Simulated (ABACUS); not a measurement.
# SiC (Moissanite 3C) (F-43m) in ABACUS: notebook

One crystal, SiC (Moissanite 3C), is run at these levels: WC, SCAN, BLYP; tasks: single point.

All numbers are computed with ABACUS 3.10.1; they aren't measurements. Logs are shortened: lines on timing, memory, paths and dates and some standing lists are left out, and cuts for length are marked.

**Experimental background.**

From “Insight into the structural, elastic and electronic properties of a new orthorhombic 6O-SiC polytype”, 2020, pmc:7200658, for a bulk crystal of SiC: band gap 2.4 eV (indirect).

The runs below are set against these values where they give the same quantity.

### Step 1. The crystal as given

Symmetry: F-43m, No. 216, cubic system. The conventional cell has a = 4.358 Å, b = 4.358 Å, c = 4.358 Å, α = 90.00°, β = 90.00°, γ = 90.00°. Si (site symmetry -43m) has 4 C at 1.89 Å as nearest neighbours. C (site symmetry -43m) has 4 Si at 1.89 Å as nearest neighbours.

### Step 2. Single point, WC

INPUT

```
INPUT_PARAMETERS
suffix              SiC
calculation         scf
basis_type          pw
pseudo_dir          ./
latname             fcc
symmetry            1
dft_functional      wc
ecutwfc             82
pseudo_rcut         10
nspin               1
nbands              14
ks_solver           dav
smearing_method     fd
smearing_sigma      0.00367493
scf_thr             1e-08
scf_nmax            100
mixing_type         broyden
mixing_beta         0.7
cal_force           1
cal_stress          1
out_chg             1
out_pot             2
out_elf             1
```

STRU

```
ATOMIC_SPECIES
Si 28.0850 Si_ONCV_PBE-1.2.upf
C 12.0110 C_ONCV_PBE-1.2.upf

LATTICE_CONSTANT
8.2354264511

ATOMIC_POSITIONS
Direct

Si
0.0
1
0.0000000000 0.0000000000 0.0000000000 1 1 1

C
0.0
1
0.2500000000 0.2500000000 0.2500000000 1 1 1
```

KPT

```
K_POINTS
0
Gamma
8 8 8 0 0 0
```

Potentials or basis: SG15 ONCV 1.2 PBE, plane waves.

On the command line:

```bash
$ OMP_NUM_THREADS=1 mpirun -np 4 abacus > log
```

running log:

```text
ABACUS v3.10.1

               Atomic-orbital Based Ab-initio Computation at UStc

 ------------------------------------------------------------------------------------

 READING GENERAL INFORMATION
                           global_out_dir = OUT.SiC/
                           global_in_card = INPUT
                               pseudo_dir = ./
                              orbital_dir =
                                    DSIZE = 4
                                    GSIZE = 1

 READING UNITCELL INFORMATION
                                    ntype = 2
                  lattice constant (Bohr) = 8.23543
              lattice constant (Angstrom) = 4.358

 READING ATOM TYPE 1
                               atom label = Si
                      L=0, number of zeta = 1
                      L=1, number of zeta = 1
                      L=2, number of zeta = 1
             number of atom for this type = 1

 READING ATOM TYPE 2
                               atom label = C
                      L=0, number of zeta = 1
                      L=1, number of zeta = 1
                      L=2, number of zeta = 1
             number of atom for this type = 1

                        TOTAL ATOM NUMBER = 2
DIRECT COORDINATES
    atom                   x                   y                   z     mag                  vx                  vy                  vz
taud_Si1            0.0000000000        0.0000000000        0.0000000000  0.0000        0.0000000000        0.0000000000        0.0000000000
taud_C1            0.2500000000        0.2500000000        0.2500000000  0.0000        0.0000000000        0.0000000000        0.0000000000

                          Volume (Bohr^3) = 139.636
                             Volume (A^3) = 20.6919

 Lattice vectors: (Cartesian coordinate: in unit of a_0)
                 -0.5                  +0                +0.5
                   +0                +0.5                +0.5
                 -0.5                +0.5                  +0
 Reciprocal vectors: (Cartesian coordinate: in unit of 2 pi/a_0)
                   -1                  -1                  +1
                   +1                  +1                  +1
                   -1                  +1                  -1
 The esolver type has been set to : ksdft_pw

                PAO radial cut off (Bohr) = 10

 Read in pseudopotential file is Si_ONCV_PBE-1.2.upf
                     pseudopotential type = NC
          exchange-correlation functional = PBE
                 nonlocal core correction = 0
                        valence electrons = 4
                                     lmax = 1
                           number of zeta = 0
                     number of projectors = 4
                           L of projector = 0
                           L of projector = 0
[... 185 lines left out ...]
 projector 1 L=0
 projector 2 L=0
 projector 3 L=1
 projector 4 L=1
 C non-local projectors:
 projector 1 L=0
 projector 2 L=0
 projector 3 L=1
 projector 4 L=1
      TOTAL NUMBER OF NONLOCAL PROJECTORS = 16

 Init Non-Local PseudoPotential table :
 Init Non-Local-Pseudopotential done.

                                     npwx = 447

 -------------------------------------------
 SELF-CONSISTENT
 -------------------------------------------
                                 init_chg = atomic

 PW ALGORITHM --------------- ION=   1  ELEC=   1--------------------------------

 Density error is 0.415264770202
                          Error Threshold = 0.01
----------------------------------------------------------
     Energy           Rydberg                 eV
----------------------------------------------------------
 E_KohnSham     -19.1696100098       -260.8159245712
 E_Harris       -18.1046628908       -246.3265756837
 E_Fermi        0.6956000723         9.4641245123
----------------------------------------------------------
[... 51 lines left out ...]
 Density error is 5.63914421535e-09
                          Error Threshold = 7.03372418081e-09
----------------------------------------------------------
     Energy           Rydberg                 eV
----------------------------------------------------------
 E_KohnSham     -19.2981159432       -262.5643374927
 E_KS(sigma->0) -19.2981159411       -262.5643374642
 E_Harris       -19.2981056428       -262.5641973483
 E_band         2.0914660136         28.4558549582
 E_one_elec     5.3850432129         73.2672716711
 E_Hartree      2.3133546137         31.4748042404
 E_xc           -6.0652919963        -82.5225311833
 E_Ewald        -20.9312217693       -284.7838821638
 E_entropy(-TS) -0.0000000042        -0.0000000570
 E_descf        0.0000000000         0.0000000000
 E_exx          0.0000000000         0.0000000000
 E_Fermi        0.7409772834         10.0815131426
----------------------------------------------------------

 charge density convergence is achieved
 final etot is -262.56433749 eV
 EFERMI = 10.081513143 eV
The vacuum level is 7.1630909443 eV

 STATE ENERGY(eV) AND OCCUPATIONS    NSPIN == 1
 1/29 kpoint (Cartesian) = 0.0000 0.0000 0.0000 (447 pws)
       1       -5.95821     0.00390625
       2        9.43956     0.00390624
       3        9.43956     0.00390624
       4        9.43956     0.00390624
       5        15.6171    3.23526e-51
       6        16.7737    2.90947e-61
       7        16.7737    2.90947e-61
       8        16.7737    2.90947e-61
       9        23.8749        0.00000
      10        23.8749        0.00000
      11        25.6987        0.00000
      12        26.5644        0.00000
      13        26.5644        0.00000
      14        26.5644        0.00000
[... 66 lines left out ...]
       1       -5.55074      0.0234375
       2        8.32742      0.0234375
       3        8.74828      0.0234375
       4        8.74828      0.0234375
       5        15.6068    2.38844e-50
       6        16.6280    3.21866e-59
       7        17.8198    1.43346e-69
       8        17.8198    1.43346e-69
       9        20.8164        0.00000
      10        24.3300        0.00000
      11        27.2405        0.00000
      12        27.3816        0.00000
      13        27.3816        0.00000
      14        28.8868        0.00000

[... levels at 23 further k points ...]

------------------------------------------------------------------------------------------
 TOTAL-FORCE (eV/Angstrom)
------------------------------------------------------------------------------------------
                       Si1         0.0000000000         0.0000000000         0.0000000000
                        C1         0.0000000000         0.0000000000         0.0000000000
------------------------------------------------------------------------------------------

----------------------------------------------------------------
 TOTAL-STRESS (KBAR)
----------------------------------------------------------------
        24.3978727418         0.0000000000         0.0000000000
         0.0000000000        24.3978727418         0.0000000000
         0.0000000000         0.0000000000        24.3978727418
----------------------------------------------------------------
 TOTAL-PRESSURE: 24.397873 KBAR

 --------------------------------------------
 !FINAL_ETOT_IS -262.5643374926722800 eV
 --------------------------------------------
```

Run time: 3.6 s. Hardware: 4 MPI ranks of Intel Xeon Platinum 8488C (Sapphire Rapids), shared host; peak memory 0.2 GiB.

Results:

```
Free energy            : -262.5643 eV
Pressure               : 2.4 GPa
Band gap on the k mesh : 1.27 eV, indirect (least direct gap 4.44 eV)
```

Caveat: the potentials were made for another functional, which shifts forces and pressure.

### Step 3. Single point, SCAN

run_abacus.py

```python
"""ABACUS run from a structure file: ASE reads it, the script writes STRU, KPT and INPUT."""
import re
import subprocess
from ase.io import read
from ase.units import Bohr

atoms = read("POSCAR")
atoms = atoms[(-atoms.numbers).argsort(kind="stable")]  # ABACUS lists atoms element by element
pseudo = {'Si': 'Si_ONCV_PBE-1.2.upf', 'C': 'C_ONCV_PBE-1.2.upf'}
orbital = {}
magmoms = None
kmesh = [6, 6, 6]
params = {
    'suffix': 'SiC',
    'calculation': 'scf',
    'basis_type': 'pw',
    'pseudo_dir': './',
    'symmetry': 1,
    'dft_functional': 'scan',
    'ecutwfc': 95,
    'pseudo_rcut': 10,
    'nspin': 1,
    'nbands': 14,
    'ks_solver': 'dav',
    'smearing_method': 'fd',
    'smearing_sigma': 0.00367493,
    'scf_thr': 1e-08,
    'scf_nmax': 100,
    'mixing_type': 'broyden',
    'mixing_beta': 0.7,
    'cal_force': 1,
    'cal_stress': 1,
    'mixing_tau': 1,
    'out_chg': 1,
    'out_pot': 2,
    'out_elf': 1,
}

symbols = atoms.get_chemical_symbols()
elements = list(dict.fromkeys(symbols))
lines = ["ATOMIC_SPECIES"] + [f"{e} {atoms.get_masses()[symbols.index(e)]:.4f} {pseudo[e]}" for e in elements]
if orbital:
    lines += ["", "NUMERICAL_ORBITAL"] + [orbital[e] for e in elements]
lines += ["", "LATTICE_CONSTANT", f"{1 / Bohr:.10f}", "", "LATTICE_VECTORS"]
lines += [" ".join(f"{x:.10f}" for x in v) for v in atoms.cell]
lines += ["", "ATOMIC_POSITIONS", "Direct"]
for e in elements:
    lines += ["", e, "0.0", str(symbols.count(e))]
    for i, p in enumerate(atoms.get_scaled_positions(wrap=False)):
        if symbols[i] == e:
            mag = "" if magmoms is None else " mag " + " ".join(str(x) for x in (magmoms[i] if isinstance(magmoms[i], list) else [magmoms[i]]))
            lines.append(" ".join(f"{x:.10f}" for x in p) + " 1 1 1" + mag)
open("STRU", "w").write("\n".join(lines) + "\n")
open("KPT", "w").write("K_POINTS\n0\nGamma\n%d %d %d 0 0 0\n" % tuple(kmesh))
open("INPUT", "w").write("INPUT_PARAMETERS\n" + "".join(f"{k:<20s}{v}\n" for k, v in params.items()))

done = subprocess.run(['mpirun', '-np', '4', 'abacus'])
if done.returncode:
    raise SystemExit(done.returncode)
log = open("OUT.SiC/running_scf.log").read()
print("final energy (eV):", re.findall(r"FINAL_ETOT_IS (\S+)", log))
```

POSCAR

```
SiC
1.0
    0.0000000000      2.1790000000      2.1790000000
    2.1790000000      0.0000000000      2.1790000000
    2.1790000000      2.1790000000      0.0000000000
Si C
1 1
Direct
    0.0000000000      0.0000000000      0.0000000000
    0.7500000000      0.7500000000      0.7500000000
```

Potentials or basis: SG15 ONCV 1.2 PBE, plane waves.

On the command line:

```bash
$ OMP_NUM_THREADS=1 python run_abacus.py > log
```

Wall time 11 s (4 MPI ranks of Intel Xeon Platinum 8375C at 2.90GHz (Ice Lake), shared host); peak memory 0.36 GiB.

Results (log left out):

| Property | Result |
| --- | --- |
| Free energy | -262.7320 eV |
| Pressure | 1.3 GPa |
| Band gap on the k mesh | 1.69 eV, indirect (least direct gap 5.04 eV) |

Levels at points of the mesh, in eV from the valence-band top:
```
           k point  band 1  band 2  band 3  band 4  band 5  band 6  band 7  band 8
(0.00, 0.00, 0.00)  -16.32    0.00    0.00    0.00    6.59    7.80    7.80    7.80
(0.50, 0.50, 0.50)  -12.71   -8.89   -1.12   -1.12    5.80    7.75    7.75   10.93
(0.50, 0.50, 0.00)  -11.23   -8.16   -3.35   -3.35    1.69    4.74   15.08   15.08
```

Caveat: the potentials were made for another functional, which shifts forces and pressure.

[end of part 1 of 2]
